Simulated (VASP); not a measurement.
# Mg3ZnO4 (R-3m) in VASP: single point with PBEsol

Aim: the single point of Mg3ZnO4 with PBEsol.

All numbers are computed with VASP 6.6.1; they aren't measurements. Logs are shortened: lines on timing, memory, paths and dates and some standing lists are left out, and cuts for length are marked.

**1. The structure**

Symmetry: R-3m, No. 166, trigonal system. Conventional cell: a = 3.026 Å, b = 3.026 Å, c = 29.568 Å, α = 90.00°, β = 90.00°, γ = 120.00°. Mg (site symmetry 3m) is surrounded by 6 O at 2.12 to 2.14 Å. Around Mg (site symmetry -3m) lie 6 O at 2.14 Å. Zn (site symmetry -3m) has 6 O at 2.16 Å as nearest neighbours. O (site symmetry 3m) is surrounded by 6 Mg at 2.14 Å. O (site symmetry 3m) has 3 Mg at 2.12 Å and 3 Zn at 2.16 Å as nearest neighbours.

The cell comes from a database or a generator and needn't be the stable form of this composition.

**2. Single point, PBEsol**

INCAR reads:

```
PREC     = Accurate       # precision mode
ENCUT    = 520            # plane-wave cutoff, eV
EDIFF    = 1E-6           # SCF threshold, eV
ISMEAR   = 0              # smearing method
SIGMA    = 0.1            # smearing width, eV
LREAL    = False          # projectors in reciprocal space
LASPH    = True           # aspherical terms in the spheres
NELM     = 100            # most SCF steps
ALGO     = Fast           # electronic algorithm
ISIF     = 2              # what is computed and relaxed
LWAVE    = False          # write WAVECAR
LCHARG   = False          # write CHGCAR
GGA      = PS             # functional
NBANDS   = 31             # bands
```

KPOINTS reads:

```
regular mesh
0
Gamma
  9 9 9
```

POSCAR reads:

```
Mg3ZnO4
1.0
    1.5127971401      0.8734138361      9.8561544949
   -1.5127971401      0.8734138361      9.8561544949
    0.0000000000     -1.7468276722      9.8561544949
Mg Zn O
3 1 4
Direct
    0.7502220000      0.7502220000      0.7502220000
    0.5000000000      0.5000000000      0.5000000000
    0.2497780000      0.2497780000      0.2497780000
    0.0000000000      0.0000000000      0.0000000000
    0.8749290000      0.8749290000      0.8749290000
    0.6234830000      0.6234830000      0.6234830000
    0.3765170000      0.3765170000      0.3765170000
    0.1250710000      0.1250710000      0.1250710000
```

Potentials or basis: VASP PAW PBE potentials, release 64 (Mg, Zn, O).

Launch:

```console
$ cat potpaw_PBE.64/Mg/POTCAR potpaw_PBE.64/Zn/POTCAR potpaw_PBE.64/O/POTCAR > POTCAR
$ mpirun -np 1 vasp_std > vasp.out
```

OUTCAR:

```text
PREC = Accurate
   ENCUT = 520
   EDIFF = 1E-6
   ISMEAR = 0
   LREAL = False
   LASPH = True
   NELM = 100
   ISIF = 2
   GGA = PS

 ion  position               nearest neighbor table
   1  0.750  0.750  0.750-   7 2.12   7 2.12   7 2.12   8 2.14   8 2.14   8 2.14   2 3.02   2 3.02
                             2 3.02   4 3.03   4 3.03   4 3.03
   2  0.500  0.500  0.500-   8 2.14   8 2.14   5 2.14   5 2.14   8 2.14   5 2.14   1 3.02   3 3.02
                             1 3.02   3 3.02   1 3.02   3 3.02
   3  0.250  0.250  0.250-   6 2.12   6 2.12   6 2.12   5 2.14   5 2.14   5 2.14   2 3.02   2 3.02
                             2 3.02   4 3.03   4 3.03   4 3.03
   4  0.000  0.000  0.000-   6 2.16   6 2.16   7 2.16   7 2.16   6 2.16   7 2.16   3 3.03   1 3.03
                             3 3.03   1 3.03   3 3.03   1 3.03
   5  0.875  0.875  0.875-   3 2.14   3 2.14   3 2.14   2 2.14   2 2.14   2 2.14
   6  0.623  0.623  0.623-   3 2.12   3 2.12   3 2.12   4 2.16   4 2.16   4 2.16
   7  0.377  0.377  0.377-   1 2.12   1 2.12   1 2.12   4 2.16   4 2.16   4 2.16
   8  0.125  0.125  0.125-   1 2.14   1 2.14   1 2.14   2 2.14   2 2.14   2 2.14

  LATTYP: Found a trigonal (rhomboedric) cell.
 ALAT       =    10.0097546595
 COS(alpha) =     0.9543180621

  Lattice vectors:

 A1 = (   1.5127971401,   0.8734138361,   9.8561544949)
 A2 = (  -1.5127971401,   0.8734138361,   9.8561544949)
 A3 = (   0.0000000000,  -1.7468276722,   9.8561544949)

Analysis of symmetry for initial positions (statically):
=====================================================================
 Subroutine PRICEL returns:
 Original cell was already a primitive cell.

 Routine SETGRP: Setting up the symmetry group for a
 trigonal (rhombohedral) supercell.

 Subroutine GETGRP returns: Found 12 space group operations
 (whereof 12 operations were pure point group operations)
 out of a pool of 12 trial point group operations.

The static configuration has the point symmetry D_3d.

Analysis of symmetry for dynamics (positions and initial velocities):
=====================================================================
 Subroutine PRICEL returns:
 Original cell was already a primitive cell.

 Routine SETGRP: Setting up the symmetry group for a
 trigonal (rhombohedral) supercell.

 Subroutine GETGRP returns: Found 12 space group operations
 (whereof 12 operations were pure point group operations)
 out of a pool of 12 trial point group operations.

The dynamic configuration has the point symmetry D_3d.

 Subroutine INISYM returns: Found 12 space group operations
 (whereof 12 operations are pure point group operations),
 and found     1 'primitive' translations

----------------------------------------------------------------------------------------

                                     Primitive cell

  volume of cell :      78.1375

  direct lattice vectors                    reciprocal lattice vectors
     1.512797140  0.873413836  9.856154495     0.330513581  0.190822105  0.033819816
    -1.512797140  0.873413836  9.856154495    -0.330513581  0.190822105  0.033819816
     0.000000000 -1.746827672  9.856154495     0.000000000 -0.381644210  0.033819816

  length of vectors
    10.009754660 10.009754660 10.009754660     0.383139769  0.383139769  0.383139769

  position of ions in fractional coordinates (direct lattice)
     0.750222000  0.750222000  0.750222000
     0.500000000  0.500000000  0.500000000
     0.249778000  0.249778000  0.249778000
     0.000000000  0.000000000  0.000000000
     0.874929000  0.874929000  0.874929000
     0.623483000  0.623483000  0.623483000
     0.376517000  0.376517000  0.376517000
     0.125071000  0.125071000  0.125071000

  ion indices of the primitive-cell ions
   primitive index   ion index
                 1           1
                 2           2
                 3           3
                 4           4
                 5           5
                 6           6
                 7           7
                 8           8

----------------------------------------------------------------------------------------

 KPOINTS: regular mesh

Automatic generation of k-mesh.
 Grid dimensions read from file:
 generate k-points for:    9    9    9

 Generating k-lattice:

  Cartesian coordinates                     Fractional coordinates (reciprocal lattice)
     0.036723731  0.021202456  0.003757757     0.111111111  0.000000000  0.000000000
    -0.036723731  0.021202456  0.003757757     0.000000000  0.111111111  0.000000000
     0.000000000 -0.042404912  0.003757757     0.000000000  0.000000000  0.111111111

  Length of vectors
     0.042571085  0.042571085  0.042571085

  Shift w.r.t. Gamma in fractional coordinates (k-lattice)
     0.000000000  0.000000000  0.000000000

 Subroutine IBZKPT returns following result:
 ===========================================

 Found     85 irreducible k-points:

 Following reciprocal coordinates:
            Coordinates               Weight
  0.000000  0.000000  0.000000      1.000000
  0.111111 -0.000000 -0.000000      6.000000
  0.222222 -0.000000  0.000000      6.000000
  0.333333  0.000000  0.000000      6.000000
  0.444444 -0.000000  0.000000      6.000000
  0.111111  0.111111  0.000000      6.000000
[... 16 lines left out ...]
 -0.333333  0.333333  0.000000      6.000000
  0.444444  0.444444  0.000000      6.000000
 [... further k-points ...]
   k-points           NKPTS =     85   k-points in BZ     NKDIM =     85   number of bands    NBANDS=     31
   number of dos      NEDOS =    301   number of ions     NIONS =      8
   total plane-waves  NPLWV = 512000
   dimension x,y,z NGX =    80 NGY =   80 NGZ =   80
   dimension x,y,z NGXF=   160 NGYF=  160 NGZF=  160
   ions per type =               3   1   4
   NGX,Y,Z   is equivalent  to a cutoff of  13.29, 13.29, 13.29 a.u.
   NGXF,Y,Z  is equivalent  to a cutoff of  26.57, 26.57, 26.57 a.u.
 SYSTEM =  unknown system
   PREC   = accura    normal or accurate (medium, high low for compatibility)
   ISTART =      0    job   : 0-new  1-cont  2-samecut
   ICHARG =      2    charge: 1-file 2-atom 10-const
   ISPIN  =      1    spin polarized calculation?
   LNONCOLLINEAR =      F non collinear calculations
   LSORBIT =      F    spin-orbit coupling
   LASPH  =      T    aspherical Exc in radial PAW
   ENCUT  =  520.0 eV  38.22 Ry    6.18 a.u.  18.61 18.61 18.61*2*pi/ulx,y,z
   NELM   =    100;   NELMIN=  2; NELMDL= -5     # of ELM steps
   EDIFF  = 0.1E-05   stopping-criterion for ELM
   LREAL  =      F    real-space projection
   EDIFFG = 0.1E-04   stopping-criterion for IOM
   NSW    =      0    number of steps for IOM
   IBRION =     -1    ionic relax: 0-MD 1-quasi-New 2-CG
   NFREE  =      0    steps in history (QN), initial steepest desc. (CG)
   ISIF   =      2    stress and relaxation
   ISYM   =      2    0-nonsym 1-usesym 2-fastsym
   POTIM  = 0.5000    time-step for ionic-motion
   TEBEG  =    0.0;   TEEND  =   0.0 temperature during run
   PSTRESS=    0.0 pullay stress
   NELECT =      42.0000    total number of electrons
   NUPDOWN=      -1.0000    fix difference up-down
   EMIN   =  10.00;   EMAX   =-10.00  energy-range for DOS
   EFERMI =   0.00;   METHOD = LEGACY
   ISMEAR =     0;   SIGMA  =   0.10  broadening in eV -4-tet -1-fermi 0-gaus
   EFERMI_NEDOS =   21; number of points for ismear=-14 and -15
   IALGO  =     68    algorithm
   IMIX   =      4    mixing-type and parameters
     AMIX     =   0.40;   BMIX     =  1.00
     AMIX_MAG =   1.60;   BMIX_MAG =  1.00
  volume/ion in A,a.u.               =       9.77        65.91
  Fermi-wavevector in a.u.,A,eV,Ry     =   1.331082  2.515380 24.106515  1.771779
  Thomas-Fermi vector in A             =   2.460120
   LORBIT       =      0    0 simple, 1 ext, 2 COOP (PROOUT), +10 PAW based schemes
   GGA     = PS    functional components
   LHFCALC =     F    Hartree Fock is set to
   AEXX    =    0.0000 exact exchange contribution
   IVDW    =     0    specifies the selected vdW correction
   LEPSILON=     F    determine dielectric tensor
   LRPA    =     F    only Hartree local field effects (RPA)
 non-spin polarized calculation
 RMM-DIIS sequential band-by-band and
 Gauss-broadening in eV      SIGMA  =   0.10
  energy-cutoff  :      520.00
  volume of cell :       78.14
 maximum number of plane-waves:      2126
 NGX is ok and might be reduce to    80
   NGX = 37   NGY = 37   NGZ = 37

 number of electron      41.9999999 magnetization

 Free energy of the ion-electron system (eV)
  ---------------------------------------------------
  ext. energy  EPLUGINS =         0.00000000
  ---------------------------------------------------
  free energy    TOTEN  =       -46.99221751 eV

  energy without entropy =      -46.99221751  energy(sigma->0) =      -46.99221751

 E-fermi :   3.1889     XC(G=0): -11.4646

 val. band max:        2.7677742479   @ k =   0.4444   0.4444   0.4444
 cond. band min:       5.7946275364   @ k =   0.0000   0.0000   0.0000
 fundamental gap:      3.0268532885
 Fermi energy:         3.1889465481

 k-point     1 :       0.0000    0.0000    0.0000
  band No.  band energies     occupation
      1     -14.7201      2.00000
      2     -14.1338      2.00000
      3     -14.0374      2.00000
      4     -13.3717      2.00000
      5      -3.0089      2.00000
      6      -1.9159      2.00000
[... 23 lines left out ...]
     30      17.0695      0.00000
     31      18.1565      0.00000

 k-point     2 :       0.1111   -0.0000   -0.0000
  band No.  band energies     occupation
      1     -14.6072      2.00000
      2     -14.0641      2.00000
      3     -13.9426      2.00000
      4     -13.3298      2.00000
      5      -2.8480      2.00000
      6      -2.0266      2.00000
[... 23 lines left out ...]
     30      16.9331      0.00000
     31      17.5464      0.00000

 k-point     3 :       0.2222   -0.0000    0.0000
  band No.  band energies     occupation
      1     -14.3008      2.00000
      2     -13.8677      2.00000
      3     -13.7063      2.00000
      4     -13.2255      2.00000
      5      -2.4591      2.00000
      6      -2.1944      2.00000
[... 703 lines left out ...]
     30      14.2969      0.00000
     31      14.5763      0.00000

 k-point    24 :       0.4444    0.4444    0.0000
  band No.  band energies     occupation
      1     -13.5677      2.00000
      2     -13.4762      2.00000
      3     -13.2264      2.00000
      4     -13.0790      2.00000
      5      -3.0288      2.00000
      6      -2.1571      2.00000
[... 23 lines left out ...]
     30      14.3538      0.00000
     31      15.0688      0.00000

 [... further k-points ...]
[... 5 lines left out ...]
  --------------------------------------------------------------------------------------
  -------------------------------------------------------------------------------------
  Total       -2.6092267     -2.6092267     -2.6434924      0.0000000      0.0000000     -0.0000000
  in kB      -53.5011207    -53.5011207    -54.2037248      0.0000000      0.0000000     -0.0000000
  external PRESSURE =     -53.7353221 kB  Pullay stress =       0.0000000 kB

 VOLUME and BASIS-vectors are now :
 -----------------------------------------------------------------------------
  energy-cutoff  :      520.00
  volume of cell :       78.14
      direct lattice vectors                 reciprocal lattice vectors
     1.512797140  0.873413836  9.856154495     0.330513581  0.190822105  0.033819816
    -1.512797140  0.873413836  9.856154495    -0.330513581  0.190822105  0.033819816
     0.000000000 -1.746827672  9.856154495     0.000000000 -0.381644210  0.033819816

 POSITION                                       TOTAL-FORCE (eV/Angst)
 -----------------------------------------------------------------------------------
      0.00000      0.00000     22.18291        -0.000000     -0.000000      0.023504
      0.00000      0.00000     14.78423         0.000000     -0.000000      0.000000
      0.00000      0.00000      7.38555        -0.000000      0.000000     -0.023504
      0.00000      0.00000      0.00000        -0.000000     -0.000000     -0.000000
      0.00000      0.00000     25.87031        -0.000000     -0.000000     -0.036088
      0.00000      0.00000     18.43543        -0.000000      0.000000      0.106626
      0.00000      0.00000     11.13303        -0.000000     -0.000000     -0.106626
      0.00000      0.00000      3.69816        -0.000000     -0.000000      0.036088
 -----------------------------------------------------------------------------------
    total drift:                                0.000000     -0.000000      0.000000

  FREE ENERGIE OF THE ION-ELECTRON SYSTEM (eV)
  ---------------------------------------------------
  free  energy   TOTEN  =       -46.9922175093 eV

  energy  without entropy=      -46.9922175093  energy(sigma->0) =      -46.99221751
```

Wall time 32 min (1 thread of Intel Xeon Platinum 8488C (Sapphire Rapids), shared host); peak memory 1.1 GiB.

What came out:

```
Free energy            : -46.9922 eV
Pressure               : -5.4 GPa
Largest force          : 0.107 eV/Å
Band gap on the k mesh : 3.03 eV, indirect (least direct gap 3.05 eV)
```

Forces in eV/Å, atoms in the order of the input:
```
Mg   0.000  0.000  0.024
Mg   0.000  0.000  0.000
Mg   0.000  0.000 -0.024
Zn   0.000  0.000  0.000
O    0.000  0.000 -0.036
O    0.000  0.000  0.107
O    0.000  0.000 -0.107
O    0.000  0.000  0.036
```

Caveat: the PAW data sets were made with another functional, which shifts forces and pressure a little; an odd mesh through Γ misses points on the zone boundary, where band edges often lie.
